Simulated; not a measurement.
# AlCu3: the cost of one run

Program: an electronic-structure code. Level of theory: DFT PBE, scalar-relativistic, plane waves, PAW. These are calculated values, not measurements.

17 further runs of the same task are left out: 17 set aside as unsound or not needed. Runs told in other sessions of the task aren't counted.

## Step 1: The starting structure

It takes space group Fm-3m (No. 225, cubic). The conventional cell has a = 5.853 Å, b = 5.853 Å, c = 5.853 Å, α = 90.00°, β = 90.00°, γ = 90.00°. Al (site symmetry m-3m) is surrounded by 8 Cu at 2.53 Å. Around Cu (site symmetry m-3m) lie 8 Cu at 2.53 Å. Cu (site symmetry -43m) is surrounded by 4 Al at 2.53 Å and 4 Cu at 2.53 Å.

Structure file:

```cif
data_structure
_symmetry_space_group_name_H-M 'Fm-3m'
_symmetry_Int_Tables_number 225
_cell_length_a 5.8532
_cell_length_b 5.8532
_cell_length_c 5.8532
_cell_angle_alpha 90.000
_cell_angle_beta 90.000
_cell_angle_gamma 90.000
_cell_volume 200.53
loop_
_atom_site_label
_atom_site_type_symbol
_atom_site_symmetry_multiplicity
_atom_site_Wyckoff_symbol
_atom_site_fract_x
_atom_site_fract_y
_atom_site_fract_z
_atom_site_occupancy
Al1 Al 4 a 0.00000 0.00000 0.00000 1
Cu1 Cu 4 b 0.50000 0.00000 0.00000 1
Cu2 Cu 8 c 0.25000 0.75000 0.75000 1
```

It goes back to an entry of the Materials Project, which need not be the stable form.

It is the result of an earlier relaxation at this level (volume 12.53 Å³/atom; gap on the mesh: none (metal)).

## Step 2: Plan of the line

The energy is mapped over volume and the cell's shape.

- volume per atom: 7 values from 11.03 to 14.04 Å³
- length along [111] over the lengths across it, relative to the cubic cell: 7 values from 0.834 to 1.200

Nothing else is relaxed (fractional coordinates fixed). Energies count from the relaxed crystal. Points are written as (first, second).

## Step 3: Point (11.03 Å³, 1.000)

Input file input.yaml:

```yaml
crystal:
  lattice:
    - [0.0, 2.8044995681, 2.8044995681]
    - [2.8044995681, 0.0, 2.8044995681]
    - [2.8044995681, 2.8044995681, 0.0]
  atoms:
    - { symbol: Al, position: [0.0, 0.0, 0.0] }
    - { symbol: Cu, position: [0.5, 0.5, 0.5] }
    - { symbol: Cu, position: [0.25, 0.25, 0.25] }
    - { symbol: Cu, position: [0.75, 0.75, 0.75] }
basis:
  ecutwfc: 520.0
kpoints:
  mp_grid: { grid: [14, 14, 14] }
hamiltonian:
  xc: pbe
  pseudopotentials: { kind: paw, paw: { folder: soft_1 } }
scf:
  occupations: { method: gaussian, width: 0.15 }
output:
  forces: true
  stress: true
  eigenvalues: true
```

Launch:

```bash
$ dft run input.yaml --threads 2 --pin off --max-ram 4096MiB --backend cpu --events-out ev --progress --plain --runs-dir out
```

**Question.** How long does this run take on 2 threads of Intel Xeon 6975P-C (Granite Rapids), shared host, and how much memory does it need?

About 3.6 s, with a peak of 0.52 GiB.
